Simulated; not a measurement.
Space group Pm-3m (No. 221). a = 5.053 Å, b = 5.053 Å, c = 5.053 Å, α = 90.00°, β = 90.00°, γ = 90.00°
```tsv
atom	site	symmetry	x	y	z
Sr	1a	m-3m	0.0000	0.0000	0.0000
Pb	3c	4/mm.m	0.5000	0.5000	0.0000
```

Equation of state of this SrPb3 structure (not necessarily the ground state), with shape and atoms relaxed at each volume where symmetry leaves them free. It has no gap at any of these volumes. Computed with an electronic-structure code, DFT PBE, scalar-relativistic, plane waves, PAW.

Plane waves to 420 eV, a k mesh through Γ of 8×8×8 on the computed 4-atom cell and Gaussian smearing (0.10 eV); no spin polarisation.

```csv
V (Å³/atom),E − E(largest V) (meV/atom),P (GPa)
28.388,33.30,5.89
29.356,3.66,4.02
30.324,-15.68,2.45
31.292,-26.37,1.13
32.260,-29.72,-0.01
33.227,-26.73,-0.97
34.195,-18.30,-1.80
35.486,0.00,-2.71
```

Fit a third-order Birch–Murnaghan equation to E(V).

V0 = 32.26 Å³/atom, B0 = 35 GPa, B0' = 4.2.

Spin-orbit coupling is left out, which matters for the bands of heavy elements.

Cost: 8 runs of about 5.1 core-minutes in all, on Arm Neoverse V2 (shared hosts).